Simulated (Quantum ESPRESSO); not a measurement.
A calculation with Quantum ESPRESSO 7.5 of TbSb (ASE script, Cartesian positions):

Contents of run.py:

```python
import numpy as np
from ase.calculators.espresso import Espresso, EspressoProfile
from ase.io import read

atoms = read('TbSb.xyz')
atoms.set_initial_magnetic_moments([6.0, 0.0])

input_data = {
    'control': {'calculation': 'scf', 'prefix': 'pwscf', 'outdir': './tmp', 'tprnfor': True, 'tstress': True, 'disk_io': 'nowf'},
    'system': {'ecutwfc': 55.0, 'ecutrho': 440.0, 'nbnd': 28, 'input_dft': 'pbesol', 'occupations': 'smearing', 'smearing': 'fd', 'degauss': 0.00367493, 'nspin': 2},
    'electrons': {'conv_thr': 4e-10, 'electron_maxstep': 120, 'mixing_beta': 0.3},
}
pseudopotentials = {'Sb': 'sb_pbe_v1.4.uspp.F.UPF', 'Tb': 'Tb.paw.z_19.atompaw.wentzcovitch.v1.2.upf'}
profile = EspressoProfile(command='mpirun -n 2 pw.x -nk 2', pseudo_dir='pseudo')
dft = Espresso(profile=profile, input_data=input_data, pseudopotentials=pseudopotentials, kpts=(8, 8, 8), koffset=(0, 0, 0))
atoms.calc = dft

print(f'energy {atoms.get_potential_energy():.8f} eV')
print('forces (eV/A)')
print(np.round(atoms.get_forces(), 6))
print('stress (eV/A^3, Voigt)')
print(np.round(atoms.get_stress(), 8))
print(f'Fermi level {dft.get_fermi_level():.4f} eV')
```

Contents of TbSb.xyz:

```xyz
2
Lattice="0.0000000000 3.0850000000 3.0850000000 3.0850000000 0.0000000000 3.0850000000 3.0850000000 3.0850000000 0.0000000000" Properties=species:S:1:pos:R:3 pbc="T T T"
Tb     3.0850000000      3.0850000000      3.0850000000
Sb     0.0000000000      0.0000000000      0.0000000000
```

Potentials or basis: SSSP 1.3 efficiency PBE.

Run with:

```bash
$ OMP_NUM_THREADS=1 python run.py
```

Problem. Write the same calculation in another form: native input, structure typed inline.

Solution. As run:

Contents of pw.in:

```
&CONTROL
  calculation = 'scf'
  prefix = 'pwscf'
  outdir = './tmp'
  pseudo_dir = './pseudo'
  tprnfor = .true.
  tstress = .true.
  disk_io = 'low'
/
&SYSTEM
  ibrav = 0
  nat = 2
  ntyp = 2
  ecutwfc = 55
  ecutrho = 440
  nbnd = 28
  input_dft = 'pbesol'
  occupations = 'smearing'
  smearing = 'fd'
  degauss = 0.00367493
  nspin = 2
  starting_magnetization(1) = 0.3158
  starting_magnetization(2) = 0
/
&ELECTRONS
  conv_thr = 4d-10
  electron_maxstep = 120
  mixing_beta = 0.3
/
ATOMIC_SPECIES
Tb   158.9254 Tb.paw.z_19.atompaw.wentzcovitch.v1.2.upf
Sb   121.7600 sb_pbe_v1.4.uspp.F.UPF
CELL_PARAMETERS angstrom
   0.0000000000    3.0850000000    3.0850000000
   3.0850000000    0.0000000000    3.0850000000
   3.0850000000    3.0850000000    0.0000000000
ATOMIC_POSITIONS crystal
Tb     0.5000000000    0.5000000000    0.5000000000
Sb     0.0000000000    0.0000000000    0.0000000000
K_POINTS automatic
8 8 8 0 0 0
```

File pp_density.in:

```
&INPUTPP
  prefix = 'pwscf'
  outdir = './tmp'
  filplot = 'density.dat'
  plot_num = 0
/
&PLOT
  nfile = 1
  filepp(1) = 'density.dat'
  iflag = 3
  output_format = 6
  fileout = 'density.cube'
/
```

Contents of pp_potential.in:

```
&INPUTPP
  prefix = 'pwscf'
  outdir = './tmp'
  filplot = 'potential.dat'
  plot_num = 11
/
&PLOT
  nfile = 1
  filepp(1) = 'potential.dat'
  iflag = 3
  output_format = 6
  fileout = 'potential.cube'
/
```

Contents of pp_spin.in:

```
&INPUTPP
  prefix = 'pwscf'
  outdir = './tmp'
  filplot = 'spin.dat'
  plot_num = 6
/
&PLOT
  nfile = 1
  filepp(1) = 'spin.dat'
  iflag = 3
  output_format = 6
  fileout = 'spin.cube'
/
```

Potentials or basis: SSSP 1.3 efficiency PBE.

Command:

```sh
$ OMP_NUM_THREADS=1 mpirun -n 2 pw.x -nk 2 -in pw.in > pw.out
$ OMP_NUM_THREADS=1 mpirun -n 1 pp.x -in pp_density.in > pp_density.out
$ OMP_NUM_THREADS=1 mpirun -n 1 pp.x -in pp_potential.in > pp_potential.out
$ OMP_NUM_THREADS=1 mpirun -n 1 pp.x -in pp_spin.in > pp_spin.out
```

Both were run:

|  | ASE script, Cartesian positions | native input, structure typed inline |
| --- | --- | --- |
| Pressure | -1.2 GPa | -1.2 GPa |
| Band gap on the k mesh | none (metal or under the smearing width) | none (metal or under the smearing width) |
| Net moment | 5.95 μB per cell | 5.95 μB per cell |
| Absolute moment | 5.97 μB per cell | 5.97 μB per cell |
| Site moments | Tb +5.89; Sb -0.01 μB | Tb +5.89; Sb -0.01 μB |
| Valence electrons inside the program's atomic spheres | Tb 16.75; Sb 13.35 | Tb 16.75; Sb 13.35 |

Keys that steer only the numerical path or the files written may differ.

Caveat: the potentials were made for another functional, which shifts forces and pressure; the magnetic or orbital state may not be the lowest; spin-orbit coupling is left out, which moves the levels of the heavy elements; without U or exact exchange the f levels are misplaced, which can close gaps and shift moments and volumes.

Timing: of two timed runs behind this (PBEsol single point; inputs of 2 atoms), the shorter needed 2.2 min of wall time and the longer 2.4 min, on 2 MPI ranks of Arm Neoverse V2. The hosts were shared with other jobs.
